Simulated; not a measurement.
## SnTe₂Pb: computed properties

All numbers below come from DFT PBE, scalar-relativistic, plane waves, PAW.

Plane waves to 420 eV, a k mesh through Γ of 8×8×6 on the computed 4-atom cell and Gaussian smearing (0.01 eV); no spin polarisation.

The structure is relaxed at this level of theory with its symmetry kept. Whether it is the stable form of this composition wasn't checked.

It takes space group P4/mmm (No. 123, tetragonal). The conventional cell has a = 4.593 Å, b = 4.593 Å, c = 6.493 Å, α = 90.00°, β = 90.00°, γ = 90.00°. Sn (site symmetry 4/mmm) has 6 Te at 3.25 Å as nearest neighbours. Around Te (site symmetry 4/mmm) lie 2 Pb at 3.25 Å and 4 Sn at 3.25 Å. Around Te (site symmetry 4/mmm) lie 2 Sn at 3.25 Å and 4 Pb at 3.25 Å. Pb (site symmetry 4/mmm) is surrounded by 6 Te at 3.25 Å.

```
Volume per atom                                                                                                                             : 34.25 Å³
Formation energy from the elements' standard states (uncorrected)                                                                           : -0.342 eV/atom
Kohn–Sham band gap                                                                                                                          : 0.14 eV, direct at R
Löwdin character of the top 1 eV of the valence band                                                                                        : Te 5p 69 %, Sn 5s 12 %, Sn 5p 7 %
Löwdin character of the lowest 1 eV of the conduction band                                                                                  : Sn 5p 48 %, Pb 6p 32 %, Te 5p 8 %, Te 5s 8 %
Electron masses at the edge by Cartesian direction of the standard setting (m_e; degenerate bands sorted by energy; no spin-orbit coupling) : x: 0.093; y: 0.065; z: 0.20
Hole masses at the edge by Cartesian direction of the standard setting (m_e; degenerate bands sorted by energy; no spin-orbit coupling)     : x: 0.038; y: 0.055; z: 0.045
Bulk modulus                                                                                                                                : 39 GPa
Its pressure derivative                                                                                                                     : 4.4
Electronic dielectric constant xx, yy, zz of the standard setting (independent particles)                                                   : 38.2, 38.2, 37.9
Bader charges (e)                                                                                                                           : Sn (1 in the cell) 0.66, Te (1 in the cell) -0.68, Te (1 in the cell) -0.69, Pb (1 in the cell) 0.70
```

Spin-orbit coupling is left out, which matters for the bands of heavy elements.

Timing: 14 of the runs behind this took 3.5 s to 5.8 min of wall time each (median 29 s), on one thread of Intel Xeon Platinum 8488C (Sapphire Rapids), where recorded. Of these: PBE fixed-volume relaxation (7 runs), 28 to 35 s each; PBE cell relaxation, 54 s; PBE single point, 98 s. Launch command of the longest: `dft run input.yaml --threads 1 --pin off --max-ram 2560MiB --backend cpu --events-out ev --progress --plain --runs-dir out`. The times give a sense of scale, and aren't a controlled comparison. Some hosts were shared, and the program was a development build.
